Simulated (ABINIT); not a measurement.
# MnPt (P4/mmm) in ABINIT: notebook

One crystal, MnPt, is run at these levels: LDA+U; tasks: single point, phonons.

Everything below comes from runs of ABINIT 10.8.3 (patched build). Logs are shortened: lines on timing, memory, paths and dates and some standing lists are left out, and cuts for length are marked. The log counts tension as positive stress, the text compression.

## Step 1: The cell of the first run

The structure is tetragonal, space group P4/mmm (No. 123). The conventional cell has a = 2.752 Å, b = 2.752 Å, c = 3.560 Å, α = 90.00°, β = 90.00°, γ = 90.00°. Around Pt (site symmetry 4/mmm) lie 8 Mn at 2.64 Å and 4 Pt at 2.75 Å. Mn (site symmetry 4/mmm) has 8 Pt at 2.64 Å and 4 Mn at 2.75 Å as nearest neighbours.

## Step 2: Single point, LDA+U, collinear spin, ferromagnetic start (cell squeezed)

Contents of run.abi:

```
# Pseudopotentials
pp_dirpath "./"
pseudos "Pt.LDA_PW-JTH.xml, Mn.LDA_PW-JTH.xml"

# Structure
acell 2.7524263782 2.7524263782 3.559675104 Angstrom
rprim
     1.0000000000     0.0000000000     0.0000000000
     0.0000000000     1.0000000000     0.0000000000
     0.0000000000     0.0000000000     1.0000000000
ntypat 2
znucl 78 25
natom 2
typat 1 2
xred
     0.5000000000     0.5000000000     0.5000000000
     0.0000000000     0.0000000000     0.0000000000
chkprim 0
chksymtnons 0
tolsym 1.0e-6

# Plane-wave basis
ecut 15.0
pawecutdg 30.0

# k points
kptopt 1
ngkpt 7 7 5
nshiftk 1
shiftk 0.0 0.0 0.0

# Exchange and correlation
ixc 7

# Bands and occupations
nband 18
occopt 3
tsmear 0.00183747

# Spin
nsppol 2
spinat
     0.0000000000     0.0000000000     0.0000000000
     0.0000000000     0.0000000000     4.0000000000

# DFT+U
usepawu 1
lpawu 2 2
upawu 1.0 3.5 eV
jpawu 0.0 0.0 eV

# SCF cycle
nstep 100
tolvrs 1.0e-9

# Output
iomode 3
prtwf 0
prtden 0
prteig 0
prtebands 0
enunit 1
```

Potentials or basis: JTH PAW LDA v2.0.

On the command line:

```bash
> abinit run.abi > log 2>&1
```

run.abo:

```text
.Version 10.8.3 of ABINIT
 Symmetries : space group P4/m m m (#123); Bravais tP (primitive tetrag.)
================================================================================
 Values of the parameters that define the memory need of the present run
     intxc =       0    ionmov =       0      iscf =      17    lmnmax =      18
     lnmax =       6     mgfft =      24  mpssoang =       3    mqgrid =    3001
     natom =       2  nloc_mem =       2    nspden =       2   nspinor =       1
    nsppol =       2      nsym =      16    n1xccc =       1    ntypat =       2
    occopt =       3   xclevel =       1
       mpw =         521          nfft =        9600          nkpt =          30
 PAW method is used; the additional fine FFT grid is defined by:
   mgfftf=        36    nfftf =     26244
================================================================================
================================================================================

--------------------------------------------------------------------------------
------------- Echo of variables that govern the present computation ------------
--------------------------------------------------------------------------------
 -outvars: echo values of preprocessed input variables --------
            acell      5.2013320365E+00  5.2013320365E+00  6.7268110438E+00 Bohr
              amu      1.95080000E+02  5.49380500E+01
          chkprim           0
      chksymtnons           0
             ecut      1.50000000E+01 Hartree
           enunit           1
              ixc           7
         kptrlatt        7    0    0      0    7    0      0    0    5
          kptrlen      3.36340552E+01
            lpawu           2       2
            natom           2
            nband          18
            ngfft          20      20      24
          ngfftdg          27      27      36
             nkpt          30
           nspden           2
           nsppol           2
            nstep         100
             nsym          16
           ntypat           2
           occopt           3
        pawecutdg      3.00000000E+01 Hartree
           prtden           0
        prtebands           0
           prteig           0
            prtwf           0
          spgroup         123
           spinat      0.0000000000E+00  0.0000000000E+00  0.0000000000E+00
                       0.0000000000E+00  0.0000000000E+00  4.0000000000E+00
           tolsym      1.00000000E-06
           tolvrs      1.00000000E-09
           tsmear      1.83747000E-03 Hartree
            typat      1  2
            upawu      3.67493222E-02  1.28622628E-01 Hartree
          usepawu           1
           useylm           1
           xangst      1.3762131891E+00  1.3762131891E+00  1.7798375520E+00
                       0.0000000000E+00  0.0000000000E+00  0.0000000000E+00
            xcart      2.6006660183E+00  2.6006660183E+00  3.3634055219E+00
                       0.0000000000E+00  0.0000000000E+00  0.0000000000E+00
             xred      5.0000000000E-01  5.0000000000E-01  5.0000000000E-01
                       0.0000000000E+00  0.0000000000E+00  0.0000000000E+00
            znucl       78.00000   25.00000

================================================================================

 chkinp: Checking input parameters for consistency.

================================================================================
== DATASET  1 ==================================================================

--- !DatasetInfo
iteration_state: {dtset: 1, }
dimensions: {natom: 2, nkpt: 30, mband: 18, nsppol: 2, nspinor: 1, nspden: 2, mpw: 521, }
cutoff_energies: {ecut:  15.0, pawecutdg:  30.0, }
electrons: {nelect:   2.50000000E+01, charge:   0.00000000E+00, occopt:   3.00000000E+00, tsmear:   1.83747000E-03, }
meta: {optdriver: 0, ionmov: 0, optcell: 0, iscf: 17, paral_kgb: 0, }
...

 Exchange-correlation functional for the present dataset will be:
  LDA: Perdew-Wang 92 LSD fit to Ceperley-Alder data - ixc=7
  J.P.Perdew and Y.Wang, PRB 45, 13244 (1992)

 Real(R)+Recip(G) space primitive vectors, cartesian coordinates (Bohr,Bohr^-1):
 R(1)=  5.2013320  0.0000000  0.0000000  G(1)=  0.1922584  0.0000000  0.0000000
 R(2)=  0.0000000  5.2013320  0.0000000  G(2)=  0.0000000  0.1922584  0.0000000
 R(3)=  0.0000000  0.0000000  6.7268110  G(3)=  0.0000000  0.0000000  0.1486589
 Unit cell volume ucvol=  1.8198617E+02 bohr^3
 Angles (23,13,12)=  9.00000000E+01  9.00000000E+01  9.00000000E+01 degrees

 Coarse grid specifications (used for wave-functions):

 getcut: wavevector=  0.0000  0.0000  0.0000  ngfft=  20  20  24
         ecut(hartree)=     15.000   => boxcut(ratio)=   2.04640

 Fine grid specifications (used for densities):
[... 101 lines left out ...]
 Total magnetization (from the atomic spheres):                4.253423
 Total magnetization (exact up - dn):                          4.437917

 ---------- DFT+U DATA ---------------------------------------------------

 ====== For Atom     1, occupations for correlated orbitals. lpawu =   2

 Atom   1. Occ. for lpawu and for spin  1 =   4.02308
 Atom   1. Occ. for lpawu and for spin  2 =   3.70230
 => On atom   1,  local Mag. for lpawu is       -0.320776

 == Occupation matrix for correlated orbitals:

 Occupation matrix for spin  1
     0.82948    0.00000    0.00000    0.00000    0.00000
     0.00000    0.80373    0.00000    0.00000    0.00000
     0.00000    0.00000    0.81548    0.00000    0.00000
     0.00000    0.00000    0.00000    0.80373    0.00000
     0.00000    0.00000    0.00000    0.00000    0.77067

 Occupation matrix for spin  2
     0.80763    0.00000    0.00000    0.00000    0.00000
     0.00000    0.76106    0.00000    0.00000    0.00000
     0.00000    0.00000    0.71565    0.00000    0.00000
     0.00000    0.00000    0.00000    0.76106    0.00000
     0.00000    0.00000    0.00000    0.00000    0.65691

 ====== For Atom     2, occupations for correlated orbitals. lpawu =   2

 Atom   2. Occ. for lpawu and for spin  1 =   4.33673
 Atom   2. Occ. for lpawu and for spin  2 =   0.38108
 => On atom   2,  local Mag. for lpawu is       -3.955647

 == Occupation matrix for correlated orbitals:

 Occupation matrix for spin  1
     0.86531    0.00000    0.00000    0.00000    0.00000
     0.00000    0.84684    0.00000    0.00000    0.00000
     0.00000    0.00000    0.89331    0.00000    0.00000
     0.00000    0.00000    0.00000    0.84684    0.00000
     0.00000    0.00000    0.00000    0.00000    0.88442

 Occupation matrix for spin  2
     0.09642    0.00000    0.00000    0.00000    0.00000
     0.00000    0.10435    0.00000    0.00000    0.00000
     0.00000    0.00000    0.03774    0.00000    0.00000
     0.00000    0.00000    0.00000    0.10435    0.00000
     0.00000    0.00000    0.00000    0.00000    0.03822

================================================================================

 ----iterations are completed or convergence reached----

 Mean square residual over all n,k,spin=   14.650E-08; max=  84.180E-06
 reduced coordinates (array xred) for    2 atoms
       0.500000000000      0.500000000000      0.500000000000
       0.000000000000      0.000000000000      0.000000000000
 rms dE/dt=  0.0000E+00; max dE/dt=  0.0000E+00; dE/dt below (all hartree)
    1       0.000000000000      0.000000000000      0.000000000000
    2       0.000000000000      0.000000000000      0.000000000000

 cartesian coordinates (angstrom) at end:
    1      1.37621318910000     1.37621318910000     1.77983755200000
    2      0.00000000000000     0.00000000000000     0.00000000000000

 cartesian forces (hartree/bohr) at end:
    1     -0.00000000000000    -0.00000000000000    -0.00000000000000
    2     -0.00000000000000    -0.00000000000000    -0.00000000000000
 frms,max,avg= 0.0000000E+00 0.0000000E+00   0.000E+00  0.000E+00  0.000E+00 h/b

 cartesian forces (eV/Angstrom) at end:
    1     -0.00000000000000    -0.00000000000000    -0.00000000000000
    2     -0.00000000000000    -0.00000000000000    -0.00000000000000
 frms,max,avg= 0.0000000E+00 0.0000000E+00   0.000E+00  0.000E+00  0.000E+00 e/A
 length scales=  5.201332036522  5.201332036522  6.726811043772 bohr
              =  2.752426378200  2.752426378200  3.559675104000 angstroms
 Fermi (or HOMO) energy (eV) =   9.65119   Average Vxc (eV)= -12.62695
 Eigenvalues (   eV  ) for nkpt=  30  k points, SPIN UP:
 kpt#   1, nband= 18, wtk=  0.00408, kpt=  0.0000  0.0000  0.0000 (reduced coord)
 -70.70208  -39.77789  -39.74206  -39.74206   -0.36327    2.58018    2.88182    5.47477
   5.47477    6.04782    6.70677    7.53128    9.05018    9.17466    9.17466   12.65806
  20.65111   20.81538
 prteigrs : prtvol=0 or 1, do not print more k-points.

 Eigenvalues (   eV  ) for nkpt=  30  k points, SPIN DOWN:
 kpt#   1, nband= 18, wtk=  0.00408, kpt=  0.0000  0.0000  0.0000 (reduced coord)
 -66.40788  -35.61867  -35.56030  -35.56030    0.12339    3.80940    3.86414    7.27008
   7.27008    8.65816   11.09068   12.40715   13.28526   13.64603   13.73102   13.73102
  21.32669   21.32669
 prteigrs : prtvol=0 or 1, do not print more k-points.

--- !EnergyTerms
iteration_state     : {dtset: 1, }
comment             : Components of total free energy in Hartree
kinetic             :  2.05092033779867E+01
hartree             :  2.54325425924297E+01
xc                  : -6.59247816857233E+00
Ewald energy        : -1.02429000880179E+02
psp_core            :  8.23714135413275E+00
local_psp           : -7.19065473416908E+01
PAW spherical_terms : -5.26665985409554E+00
internal            : -1.32015798919989E+02
'-kT*entropy'       : -3.72230902193171E-04
total_energy        : -1.32016171150891E+02
total_energy_eV     : -3.59234302390243E+03
...

--- !EnergyTermsDC
iteration_state     : {dtset: 1, }
comment             : '"Double-counting" decomposition of free energy'
band_energy         : -9.66184031609888E+00
Ewald energy        : -1.02429000880179E+02
psp_core            :  8.23714135413275E+00
xc_dc               : -2.38114456451018E+01
PAW spherical_terms : -4.35065945948901E+00
internal            : -1.32015804946736E+02
'-kT*entropy'       : -3.72230902193171E-04
total_energy_dc     : -1.32016177177638E+02
total_energy_dc_eV  : -3.59234318789858E+03
...

--- !EnergyTermsWithPAWCore
iteration_state     : {dtset: 1, }
comment             : 'Components of total free energy, including PAW core contributions'
Total energy        : -1.95599347350814E+04
Total energy DC     : -1.95599347411082E+04
Total energy (eV)   : -5.32252939022481E+05
Total energy DC (eV): -5.32252939186477E+05
...

 Cartesian components of stress tensor (hartree/bohr^3)
  sigma(1 1)= -7.09259429E-04  sigma(3 2)=  0.00000000E+00
  sigma(2 2)= -7.09259429E-04  sigma(3 1)=  0.00000000E+00
  sigma(3 3)= -3.61356331E-04  sigma(2 1)=  0.00000000E+00

-Cartesian components of stress tensor (GPa)         [Pressure=  1.7455E+01 GPa]
- sigma(1 1)= -2.08671328E+01  sigma(3 2)=  0.00000000E+00
- sigma(2 2)= -2.08671328E+01  sigma(3 1)=  0.00000000E+00
- sigma(3 3)= -1.06314703E+01  sigma(2 1)=  0.00000000E+00

== END DATASET(S) ==============================================================
================================================================================

 -outvars: echo values of variables after computation  --------
            acell      5.2013320365E+00  5.2013320365E+00  6.7268110438E+00 Bohr
           etotal     -1.3201617718E+02
            fcart     -0.0000000000E+00 -0.0000000000E+00 -0.0000000000E+00
                      -0.0000000000E+00 -0.0000000000E+00 -0.0000000000E+00
           strten     -7.0925942942E-04 -7.0925942942E-04 -3.6135633134E-04
                       0.0000000000E+00  0.0000000000E+00  0.0000000000E+00
           xangst      1.3762131891E+00  1.3762131891E+00  1.7798375520E+00
                       0.0000000000E+00  0.0000000000E+00  0.0000000000E+00
             xred      5.0000000000E-01  5.0000000000E-01  5.0000000000E-01
                       0.0000000000E+00  0.0000000000E+00  0.0000000000E+00
 Calculation completed.
```

It took 26 s on 1 thread of Arm Neoverse V1, shared host; peak memory 0.08 GiB.

Results:

```
Free energy                                           : -3592.3432 eV
Band gap on the k mesh                                : none (metal or under the smearing width)
Net moment                                            : 4.44 μB per cell
Site moments                                          : Pt +0.27; Mn +3.98 μB
Valence electrons inside the program's atomic spheres : Pt 8.88; Mn 13.20
```

Eigenvalues of the final occupation matrices:
```tsv
site	spin	trace	eigenvalues
atom 1	1	4.02	0.77 0.80 0.80 0.82 0.83
atom 1	2	3.70	0.66 0.72 0.76 0.76 0.81
atom 2	1	4.34	0.85 0.85 0.87 0.88 0.89
atom 2	2	0.38	0.04 0.04 0.10 0.10 0.10
```

Caveat: the cutoff is too short for stress, so the log's stress isn't used; the U is typed as a test and isn't derived for this compound.

(Continued in part 2 of 2.)
